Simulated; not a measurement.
**Competing collinear orders in MnSe (F-43m)**

```xyz
4
Lattice="0.0000 -2.9100 2.9100 0.0000 2.9100 2.9100 -5.8200 0.0000 0.0000" Properties=species:S:1:pos:R:3 pbc="T T T"
Mn    0.0000    0.0000    0.0000
Mn   -2.9100    0.0000    2.9100
Se   -4.3650    1.4550    1.4550
Se   -1.4550   -1.4550    1.4550
```

The source of the geometry is a structure as deposited in COD, repeated to hold the magnetic orders; atoms and cell stay fixed.

Functional, mesh and filling: PBE, 9×9×6 k mesh, Fermi–Dirac smearing of 0.03 eV. PAW means the program on its default frozen-core files; LAPW is all-electron LAPW. Site moments are integrated in spheres about the atoms, whose radii differ between the methods. Start moments of the first PAW run (μB): Mn1 4, Mn2 4.

Energies count from the run that starts all moments parallel. Patterns list the atoms that start with 0.5 μB or more.

```csv
start,ΔF PAW (meV/atom),ΔF LAPW (meV/atom),"largest moment, PAW (μB)","M, PAW (μB/cell)","order at the end, PAW","P, PAW (GPa)"
"Mn1↑, Mn2↑",0.0,0.0,4.21,9.82,kept,2.8
"Mn1↑, Mn2↓",-128.7,-128.6,?,0.00,kept,-0.3
no spin polarisation,?,–,0.00,0.00,–,-15.2
```

Task: Give the missing entry: row "no spin polarisation", column "ΔF PAW (meV/atom)".

Result: +849.2.

Task: Give the missing entry: row "Mn1↑, Mn2↓", column "largest moment, PAW (μB)".

Result: 4.03.

Task: Map the PAW energies of the orders that kept their pattern on E = −Σ J s_i s_j over ordered pairs, with couplings only between Mn atoms 4.12 Å apart. What J follows?

Result: Per Mn atom, ΔE = Σ J·(n_parallel state − n_order), where n is the mean of Σ s_i s_j over a shell: Mn1↑, Mn2↓ has ΔE = -257.3 meV and Δn = 16.0. This gives J(4.12 Å) = -16.08 meV, which fits exactly since there are as many orders as couplings. All other shells are lumped into these numbers, so they are effective couplings.

The lowest of these ends as follows. Site moments (μB): Mn1 4.03, Mn2 -4.03, Se3 0.00, Se4 0.00. Cell moment 0.00 μB. Orders of other supercells weren't tried and can lie lower.

The runs typed with the search for lower states off end where their start leads. These are results for the start and cell typed. The real compound can order otherwise, in a larger cell, or not at all, since semilocal functionals at zero temperature often overstate magnetism.

Run times: 5 timed runs behind this (inputs of 4 atoms) took 7 s to 3.1 min of wall time each (median 27 s), on 2 threads of AMD EPYC 7B13 (Zen 3). Launch command: `dft run input.yaml --threads 2 --pin off --max-ram 6144MiB --backend cpu --events-out ev --progress --plain --runs-dir out`. The hosts were shared, so the times are rough. The program was a development build.
